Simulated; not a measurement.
## LaMg: one input, then a changed one

The cell is COD entry 9008820, as deposited and not checked against the literature; nothing was relaxed.

First run: DFT, PBE, all-electron PAW with datasets made for the crystal, scalar-relativistic.

Command: `dft run input.yaml --threads 1 --pin off --max-ram 2048MiB --backend cpu --events-out ev --progress --plain --runs-dir out` The run took 16 s on 1 thread of AMD EPYC 7B13 (Zen 3) (shared host), peak memory 0.5 GiB.

```yaml
crystal:
  lattice:
    - [3.965, 0.0, 0.0]
    - [0.0, 3.965, 0.0]
    - [0.0, 0.0, 3.965]
  atoms:
    - { symbol: La, position: [0.5, 0.5, 0.5] }
    - { symbol: Mg, position: [0.0, 0.0, 0.0] }
kpoints:
  mp_grid: { grid: [10, 10, 10] }
  band_path:
    path:
      - [0.0, 0.0, 0.0]
      - [0.0, 0.5, 0.0]
      - [0.5, 0.5, 0.0]
      - [0.0, 0.0, 0.0]
      - [0.5, 0.5, 0.5]
      - [0.0, 0.5, 0.0]
      - [0.5, 0.5, 0.5]
      - [0.5, 0.5, 0.0]
    npoints: 8
scf:
  occupations: { method: fermi_dirac, width: 0.08 }
hamiltonian:
  xc: pbe
  pseudopotentials: { kind: all_electron, datasets: crystal }
output:
  forces: true
  stress: true
  eigenvalues: true
  efg: { contact_densities: true }
```

Result: converged; pressure 0.07 GPa; 7 SCF iterations.

No spin–orbit coupling, which matters for the heavy atoms here.

The input is then changed:

```diff
@@ -8,5 +8,5 @@
     - { symbol: Mg, position: [0.0, 0.0, 0.0] }
 kpoints:
-  mp_grid: { grid: [10, 10, 10] }
+  mp_grid: { grid: [8, 8, 8] }
   band_path:
     path:
@@ -22,4 +22,5 @@
 scf:
   occupations: { method: fermi_dirac, width: 0.08 }
+  algorithm: direct_min
 hamiltonian:
   xc: pbe
```

Problem. Predict the outcome of the changed run.

Solution. It was refused before any iteration. The program says:
```
Error: hamiltonian.pseudopotentials.datasets: crystal, beside a feature not held to (scf.algorithm: direct_min / scf.convergence.dm_fallback; scf.algorithm: direct_min) — the datasets of this kind: all_electron run are made for its crystal, and no such run has been held to what stands beside, or a reason given rules it out; change each as told or leave it out, or set another kind (and leave the keys of all_electron out)
```
